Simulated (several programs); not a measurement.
A 6-atom cell of CdAs2 (I4_122) from a materials database, relaxed with r2SCAN in the unnamed code, was computed with several methods. The symmetry is I4_122 (No. 98, tetragonal); a = 8.050 Å, c = 4.709 Å in the conventional setting, 25.43 Å³ an atom. Cd is surrounded by 4 As at 2.72 Å; As is surrounded by 2 As at 2.44 Å and 2 Cd at 2.72 Å. (Simulation; spin polarisation is off.)

```cif
data_structure
_symmetry_space_group_name_H-M 'I4_122'
_symmetry_Int_Tables_number 98
_cell_length_a 8.0505
_cell_length_b 8.0505
_cell_length_c 4.7086
_cell_angle_alpha 90.000
_cell_angle_beta 90.000
_cell_angle_gamma 90.000
_cell_volume 305.17
loop_
_atom_site_label
_atom_site_type_symbol
_atom_site_symmetry_multiplicity
_atom_site_Wyckoff_symbol
_atom_site_fract_x
_atom_site_fract_y
_atom_site_fract_z
_atom_site_occupancy
Cd1 Cd 4 a 0.00000 0.50000 0.25000 1
As1 As 8 f 0.93792 0.75000 0.62500 1
```

Gaps and times are for a single point on this cell; volume and bulk modulus come from each method's own relaxation or energy curve at fixed shape, which is too stiff where a cell has free coordinates or axes. Times are rough, from shared hosts (AMD EPYC 7R13 Processor; Arm Neoverse V1; NVIDIA H100 80GB HBM3), and each method has its own mesh and cell size. A double dagger marks a value from a curve with shape and coordinates held. PM7 (MOPAC): levels, charges or heat of formation failed a check of plausibility, so no values are given. A star marks a curve whose lowest point is an end point. PM6 (MOPAC), PM7 (MOPAC), GFN1-xTB (tblite), GFN2-xTB (tblite) treat a cluster of cells at its zone centre, which samples few k points: where these miss a band edge, the gap comes out too large for that reason alone. Gaps from k meshes are read at a limited set of points (mesh, symmetry points, PBE's band edges), so each method's own least gap may be somewhat smaller. xTB and the PM methods were fitted mostly to molecules, and can miss a solid's gap by electronvolts. Minimal bases can be far off for gaps. Times of the plane-wave rungs are withheld (a dash), since they come from other jobs, hosts and meshes; the meshes of hybrids and Hartree-Fock don't converge their gaps to the digits shown. GLLB-SC's gap includes the derivative discontinuity. d marks a direct gap, i an indirect one (no mark: not told apart), a dash a value that wasn't computed or didn't pass its checks.

| method | kind | gap (eV) | own volume (Å³/atom) | bulk modulus (GPa) | atoms computed | processor time |
| --- | --- | --- | --- | --- | --- | --- |
| PBEsol | semilocal | – | 24.58 | – | 6 | – |
| GFN1-xTB (tblite) | tight binding | 0.78 | 26.19‡ | 40‡ | cluster | – |
| GFN2-xTB (tblite) | tight binding | 0.42 | – | – | cluster | – |
| PM7 (MOPAC) | semi-empirical | – | – | – | cluster | – |
| PM6 (MOPAC) | semi-empirical | 3.05 | – | – | cluster | – |
| light PBE (260 eV, its own mesh) | light plane-wave | 0.22 i | – | – | 6 | 4 s |
| PBE+SOC | semilocal | 0.23 i | – | – | 6 | – |
| PBE/SZV (CP2K) | small basis | 0.79 i | 28.38*‡ | – | 6 | – |
| LDA | semilocal | 0.06 i | 23.70 | – | 6 | – |
| PBE | semilocal | 0.23 i | 26.28 | 52‡ | 6 | – |
| PBE/DZVP (CP2K) | small basis | 0.23 i | 26.67‡ | 51‡ | 6 | – |
| r2SCAN | semilocal | 0.62 i | 25.43 | 60‡ | 6 | – |
| GLLB-SC (GPAW) | model potential | 0.51 | – | – | 6 | – |
| HSE06 | hybrid | 0.92 i | – | – | 6 | – |
| PBE0 | hybrid | 1.44 i | – | – | 6 | – |
| LC-ωPBE | hybrid | 5.19 i | – | – | 6 | – |
| DDH-PBE0 | hybrid | 0.52 i | – | – | 6 | – |

Task: How far from the measured values lie the methods that can be set against them?

Result:
- Volume, measured 24.6 Å³ an atom: PBEsol -0.1 %, LDA -3.6 %, PBE +6.9 %, r2SCAN +3.4 %.
The calculations are for a static lattice; samples hold vibrations, temperature and, in optical gaps, excitons. A measured value is shown where most reports agree with it, and only for the quantities listed. Sources: 24.6 Å³ an atom (from the lattice constants; a = b of conventional cell from electron microscopy; “Fermiology of Chiral Cadmium Diarsenide CdAs2, a Candidate for Hosting Kramers–Weyl Fermions”; Electron microscopy value of limited accuracy; about 2.5% smaller than the paper's own XRD value (8.152 Å); 2023; pmc:10084463).

Only the rows marked +SOC include spin-orbit coupling.
